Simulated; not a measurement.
All numbers below come from DFT PBEsol, scalar-relativistic, plane waves, PAW. Settings: cutoff 420 eV, Γ-centred meshes no coarser than 0.19 Å⁻¹ for metals and 0.3 Å⁻¹ for insulators (2π included), Gaussian smearing.

Temperature and zero-point effects are left out. Only the structures computed here compete, so a lower one can exist. For metals, differences of a few meV/atom aren't resolved. Spin–orbit coupling is left out. No run is spin-polarised.

16 distinct structures were compared, and only named types are asked about.

**Question.** Which is lower for Pt, the dhcp or the samarium (9R) structure, and by how much?

**Answer.** The dhcp structure, by 11 meV/atom. It takes 15.1 Å³/atom against 15.1.

**Question.** Which is lower for Pt, the hcp or the fcc structure, and by how much?

**Answer.** The fcc structure, by 62 meV/atom. It takes 15.0 Å³/atom against 15.1.

**Question.** Which is lower for Pt, the beta-tin or the fcc structure, and by how much?

**Answer.** The fcc structure, by 352 meV/atom. It takes 15.0 Å³/atom against 16.5.

Time and hardware: 30 of the runs behind this (PBEsol cell relaxation) took 1.9 s to 4.9 min of wall time each (median 17 s), on 1 to 4 threads of various AMD EPYC, Arm Neoverse and Intel Xeon processors (where recorded). Some hosts were shared, so the times are rough. The program was a development build.
